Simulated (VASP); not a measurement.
Here is a VASP 6.6.1 calculation.

File INCAR:

```
SYSTEM = GaAs
ALGO = Fast
EDIFF = 1E-7
EDIFFG = -0.02
ENCUT = 600
GGA = RE
IBRION = 2
ISIF = 3
ISMEAR = -1
IVDW = 12
LASPH = .TRUE.
LCHARG = .FALSE.
LREAL = .FALSE.
LWAVE = .FALSE.
NELM = 80
NSW = 40
PREC = Accurate
SIGMA = 0.05
```

File KPOINTS:

```
k-points
0
G
  8 8 4
  0 0 0
```

POSCAR

```
GaAs
1.0
    3.9935904432      0.0000000000      0.0000000000
   -1.9967952216      3.4585507761      0.0000000000
    0.0000000000      0.0000000000      6.5861091900
As Ga
2 2
Direct
    0.6666666667      0.3333333333      0.8740159000
    0.3333333333      0.6666666667      0.3740159000
    0.6666666667      0.3333333333      0.4999841000
    0.3333333333      0.6666666667      0.9999841000
```

Potentials or basis: VASP PAW PBE potentials, release 64 (As, Ga_d).

Command:

```bash
$ cat potpaw_PBE.64/As/POTCAR potpaw_PBE.64/Ga_d/POTCAR > POTCAR
$ mpirun -np 1 vasp_std > vasp.out
```

(1) Predict the band gap on the k mesh.

(2) Estimate the dispersion energy per atom.

(3) Predict the relaxed volume.

Answers

(1) 0.61 eV, direct.

(2) -0.621 eV.

(3) 22.59 Å³/atom.

Caveat: the PAW data sets were made with another functional, which shifts forces and pressure a little.

The revPBE+D3(BJ) cell relaxation behind this (4 atoms in its input) needed 5.1 min on one MPI rank of Intel Xeon Platinum 8488C (Sapphire Rapids). The host was shared with other jobs.
